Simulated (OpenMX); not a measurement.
Wanted: the native input for an OpenMX 3.8.5 run.

- Task: single point
- Functional: PBE
- Potentials or basis: OpenMX 2013 PBE set, In7.0-s3p2d2, Pd7.0-s3p2d2, grid cutoff 500 Ry
- k mesh: 7 × 7 × 7
- Occupations: fermi-dirac, width 0.05 eV
- Spin: no spin polarisation
- Mixing scheme: rmm-diisk
- SCF threshold: 1e-08 Ha
- Solver: band
- Max SCF cycles: 100

InPd:

```
In Pd
1.0
     3.33732    0.00000    0.00000
     0.00000    3.33732    0.00000
     0.00000    0.00000    3.27188
In Pd
1 1
Direct
  0.00000 0.00000 0.00000
  0.50000 0.50000 0.50000
```

The cell comes from a database or a generator and needn't be the stable form of this composition.

One way to write it, as run:

InPd.dat

```
System.CurrrentDirectory             ./
System.Name                          InPd
DATA.PATH                            ./DFT_DATA13
level.of.stdout                      1
level.of.fileout                     1
Species.Number                       2
<Definition.of.Atomic.Species
  In  In7.0-s3p2d2           In_PBE13
  Pd  Pd7.0-s3p2d2           Pd_PBE13
Definition.of.Atomic.Species>

Atoms.Number                         2
Atoms.SpeciesAndCoordinates.Unit     FRAC
<Atoms.SpeciesAndCoordinates
    1  In    0.0000000000    0.0000000000    0.0000000000   6.500  6.500
    2  Pd    0.5000000000    0.5000000000    0.5000000000   8.000  8.000
Atoms.SpeciesAndCoordinates>

Atoms.UnitVectors.Unit               Ang
<Atoms.UnitVectors
     3.3373224756    0.0000000000    0.0000000000
     0.0000000000    3.3373224756    0.0000000000
     0.0000000000    0.0000000000    3.2718847800
Atoms.UnitVectors>

scf.XcType                           GGA-PBE
scf.SpinPolarization                 off
scf.ElectronicTemperature            580.226
scf.energycutoff                     500.0
scf.maxIter                          100
scf.EigenvalueSolver                 band
scf.Kgrid                            7 7 7
scf.Mixing.Type                      rmm-diisk
scf.Init.Mixing.Weight               0.05
scf.Min.Mixing.Weight                0.001
scf.Max.Mixing.Weight                0.3
scf.Mixing.History                   25
scf.Mixing.StartPulay                8
scf.criterion                        1.0e-8
scf.stress.tensor                    on
MD.Type                              nomd
```

InPd.std

```
*******************************************************
 Welcome to OpenMX   Ver. 3.8.5
 Copyright (C), 2002-2014, T. Ozaki
 OpenMX comes with ABSOLUTELY NO WARRANTY.
 This is free software, and you are welcome to
 redistribute it under the constitution of the GNU-GPL.
*******************************************************

Automatic determination of Kerker_factor:   0.515159716943

<Input_std>  Your input file was normally read.
<Input_std>  The system includes 2 species and 2 atoms.

*******************************************************
                     PAO and VPS
*******************************************************

<SetPara_DFT>  PAOs of species In were normally found.
<SetPara_DFT>  PAOs of species Pd were normally found.
<SetPara_DFT>  VPSs of species In were normally found.
               In_PBE13.vps is j-dependent.
               In case of scf.SpinOrbit.Coupling=off,
               j-dependent pseudo potentials are averaged by j-degeneracy,
               which corresponds to a scalar relativistic treatment.
<SetPara_DFT>  VPSs of species Pd were normally found.
               Pd_PBE13.vps is j-dependent.
               In case of scf.SpinOrbit.Coupling=off,
               j-dependent pseudo potentials are averaged by j-degeneracy,
               which corresponds to a scalar relativistic treatment.

*******************************************************
     Fourier transform of PAO and projectors of VNL
*******************************************************

<FT_PAO>          Fourier transform of pseudo atomic orbitals
<FT_NLP>          Fourier transform of non-local projectors
<FT_ProExpn_VNA>  Fourier transform of VNA separable projectors
<FT_VNA>          Fourier transform of VNA potentials
<FT_ProductPAO>   Fourier transform of product of PAOs

*******************************************************
  Allocation of atoms to proccesors at MD_iter=    1
*******************************************************

[... 122 lines left out ...]
 Sum of MulP: up   =    14.50000 down          =    14.50000
              total=    29.00000 ideal(neutral)=    29.00000
<DFT>  Total Spin Moment (muB) =  0.000000000000
<DFT>  Mixing_weight= 0.030000000000
<DFT>  Uele   =  -22.722071916556  dUele     =   0.000000001242
<DFT>  NormRD =    0.000000000104  Criterion =   0.000000010000
<MD= 1>  Force calculation
  Force calculation #1
  Force calculation #2
  Force calculation #3
  Force calculation #4
  Force calculation #5
  Stress calculation #1
  Stress calculation #2
  Stress calculation #3
  Stress calculation #4
  Stress calculation #5
<MD= 1>  Total Energy
  Force calculation #6
  Force calculation #7

*******************************************************
                  Dipole moment (Debye)
*******************************************************

 Absolute D      168.34370532

                      Dx                Dy                Dz
 Total            -97.79568742      -97.79568804      -95.97713292
 Core             128.23880003      128.23880003      125.72431375
 Electron        -226.03448745     -226.03448807     -221.70144667
 Back ground       -0.00000000       -0.00000000       -0.00000000

*******************************************************
               Stress tensor (Hartree/bohr^3)
*******************************************************

      -0.00004970       -0.00000000        0.00000000
      -0.00000000       -0.00004972        0.00000000
       0.00000000        0.00000000       -0.00006966

*******************************************************
                Total Energy (Hartree) at MD = 1
*******************************************************

  Uele  =     -22.722071916556

  Ukin  =      87.771374610886
  UH0   =   -2159.728670350754
  UH1   =       0.006604923795
  Una   =     -69.730866858432
  Unl   =     -15.317802132629
  Uxc0  =     -12.031098247012
  Uxc1  =     -12.031098247012
  Ucore =    2024.876560181947
  Uhub  =       0.000000000000
  Ucs   =       0.000000000000
  Uzs   =       0.000000000000
  Uzo   =       0.000000000000
  Uef   =       0.000000000000
  UvdW  =       0.000000000000
  Utot  =    -156.184996119212

*******************************************************
             MD or geometry opt. at MD = 1
*******************************************************

outputting data on grids to files...

The calculation was normally finished.
```

Potentials or basis: OpenMX 2013 PBE set, In7.0-s3p2d2, Pd7.0-s3p2d2, grid cutoff 500 Ry.

Launch:

```bash
$ openmx InPd.dat -nt 1 > InPd.std
```

Results of the run:

```yaml
Pressure: 1.7 GPa
Band_gap_on_the_k_mesh: none (metal or under the smearing width)
```

Caveat: the basis of atomic orbitals isn't converged, which shifts pressures, moduli and gaps.

Run time: 94 s on 1 thread of Arm Neoverse V2, on a shared host, peak memory 1 GiB.
